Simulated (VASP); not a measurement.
# YbO: equation of state with PBE

The system is YbO.

```
Yb O
1.0
     0.00000    2.43000    2.43000
     2.43000    0.00000    2.43000
     2.43000    2.43000    0.00000
Yb O
1 1
Direct
  0.00000 0.00000 0.00000
  0.50000 0.50000 0.50000
```

```yaml
Program: VASP 6.6.1
Task: equation of state
Functional: PBE
Potentials_or_basis: VASP PAW PBE potentials, release 64 (Yb, O)
Cutoff: 520 eV
k_mesh: 9 × 9 × 9
Occupations: fermi-dirac, width 0.05 eV
Spin: collinear spin, ferromagnetic start
Starting_moments: "[1.0, 0.0] μB"
```

```yaml
Equilibrium_volume: 13.98 Å³/atom
Bulk_modulus: 115 GPa
Pressure_derivative_of_the_bulk_modulus: 6.8
```

Energy against volume, from the lowest point:
```tsv
volume (Å³/atom)	energy (meV/atom)
13.488	6.64
13.775	0.97
14.062	0.00
14.349	3.09
14.636	9.71
14.923	19.18
15.210	31.12
```

All runs of the series together: 24 min on 1 thread of AMD EPYC 7R43 64-Core Processor (Zen 3), on a shared host.

Caveat: without U or exact exchange the f levels are misplaced, which can close gaps and shift moments and volumes. The state reached can hang on the start; a lower one may exist.
